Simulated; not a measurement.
# GeAs: the crystal squeezed far

The task here is to estimate one member of a computed series from the others.

Method: DFT, PBEsol, PAW with the program's default frozen-core files, scalar-relativistic.

## The structure to begin with

It takes space group I4mm (No. 107, tetragonal). The conventional cell has a = 3.715 Å, b = 3.715 Å, c = 5.832 Å, α = 90.00°, β = 90.00°, γ = 90.00°. Around Ge (site symmetry 4mm) lie 5 As at 2.41 to 2.67 Å. As (site symmetry 4mm) is surrounded by 5 Ge at 2.41 to 2.67 Å.

Coordinates:

```cif
data_structure
_symmetry_space_group_name_H-M 'I4mm'
_symmetry_Int_Tables_number 107
_cell_length_a 3.7150
_cell_length_b 3.7150
_cell_length_c 5.8320
_cell_angle_alpha 90.000
_cell_angle_beta 90.000
_cell_angle_gamma 90.000
_cell_volume 80.49
loop_
_atom_site_label
_atom_site_type_symbol
_atom_site_symmetry_multiplicity
_atom_site_Wyckoff_symbol
_atom_site_fract_x
_atom_site_fract_y
_atom_site_fract_z
_atom_site_occupancy
Ge1 Ge 2 a 0.00000 0.00000 0.00000 1
As1 As 2 a 0.00000 0.00000 0.41400 1
```

The file gives the conventional cell by its symmetry; the runs use the cell typed in the input.

Whether this phase is the stable one at these pressures isn't tested.

Atoms are numbered in the order of the input: Ge1, As2.

The first run:

Input file input.yaml:

```yaml
crystal:
  lattice:
    - [-1.8575, 1.8575, 2.916]
    - [1.8575, -1.8575, 2.916]
    - [1.8575, 1.8575, -2.916]
  atoms:
    - { symbol: Ge, position: [0.0, 0.0, 0.0] }
    - { symbol: As, position: [0.414, 0.414, 0.0] }
kpoints:
  mp_grid: { grid: [14, 14, 14] }
  band_path:
    path:
      - [0.0, 0.0, 0.0]
      - [0.0, 0.0, 0.5]
      - [0.25, 0.25, 0.25]
      - [0.0, 0.5, 0.0]
      - [0.0, 0.0, 0.0]
      - [0.5, 0.5, -0.5]
      - [0.3514431238, 0.6485568762, -0.3514431238]
      - [-0.3514431238, 0.3514431238, 0.3514431238]
      - [0.0, 0.0, 0.0]
    npoints: 6
scf:
  occupations: { method: fermi_dirac, width: 0.05 }
hamiltonian:
  xc: pbesol
  pseudopotentials: { kind: paw }
output:
  forces: true
  stress: true
  eigenvalues: true
  populations: true
```

Started as:

```sh
> dft run input.yaml --threads 1 --pin off --max-ram 2048MiB --backend cpu --events-out ev --progress --plain --runs-dir out
```

Among the steps run: Volume scaled by 1, PAW; Volume scaled by 0.75, PAW; Volume scaled by 0.7, PAW; Volume scaled by 0.6, PAW.

One of the session's tables, all rows but one given; the rest of the session is left out.

| method | volume over the first | volume (Å³/atom) | pressure (GPa) | largest force (eV/Å) |
| --- | --- | --- | --- | --- |
| PAW | 1 | ? | ? | ? |
| PAW | 0.75 | 15.092 | 43.49 | 2.300 |
| PAW | 0.7 | 14.086 | 63.25 | 2.857 |
| PAW | 0.6 | 12.073 | 128.17 | 4.356 |

Q: Estimate the row for PAW, 1 from the others.

As computed: volume (Å³/atom): 20.122; pressure (GPa): -0.03; largest force (eV/Å): 0.656. In the column «volume (Å³/atom)» it is the highest.

To keep in mind: A fit over so wide a range leans to the high pressures, so B₀ can be off by several per cent.

Timing: 4 timed runs behind this (inputs of 2 atoms) needed 15 to 24 s of wall time each, on one thread of Arm Neoverse V1. The hosts were shared with other jobs. The program was a development build.
